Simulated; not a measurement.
## CaGe2Pd2: the effect of target pressure

CaGe2Pd2:

```
Pd Ge Ca
1.0
    -2.15458    2.15458    5.05605
     2.15458   -2.15458    5.05605
     2.15458    2.15458   -5.05605
Pd Ge Ca
2 2 1
Direct
  0.25000 0.75000 0.50000
  0.75000 0.25000 0.50000
  0.62379 0.62379 0.00000
  0.37621 0.37621 0.00000
  0.00000 0.00000 0.00000
```

The cell is a database's computed one.

Alike in all runs:

```yaml
Program: an electronic-structure code
Task: relaxation of cell and atoms
Functional: PBEsol
Potentials_or_basis: built-in PAW
Cutoff: "420 eV (not typed: the program's choice for these potentials)"
k_mesh: 9 × 9 × 9
Occupations: fermi-dirac, width 0.05 eV
Spin: no spin polarisation
```

Each run relaxes the cell or the atoms first.

One run gave: relaxed volume 18.01 Å³/atom. Which target pressure did it use?
A. 2 GPa
B. 0 GPa
C. 10 GPa
D. 5 GPa
E. 20 GPa

A.

| target pressure | relaxed volume (Å³/atom) |
| --- | --- |
| 0 GPa | 18.38 |
| 2 GPa | 18.01 |
| 5 GPa | 17.54 |
| 10 GPa | 16.89 |
| 20 GPa | 15.86 |
| 30 GPa | 15.09 |

Caveats: the plane-wave basis is chosen anew once the cell has moved, so the energies of steps on either side of that aren't comparable; the PAW data sets come from PBE, with cores solved anew for the run's functional, which leaves a small shift of forces and pressure; the volume moved by over 15 % (some runs).

Run times: 6 timed runs behind this (PBEsol cell relaxation; inputs of 5 atoms) took 79 s to 1.8 min of wall time each (median 99 s), on one thread of Intel Xeon at 2.3 GHz. Launch command: `dft run input.yaml --threads 1 --pin off --max-ram 3584MiB --backend cpu --events-out ev --progress --plain --runs-dir out`. The hosts were shared, so the times are rough. The program was a development build.
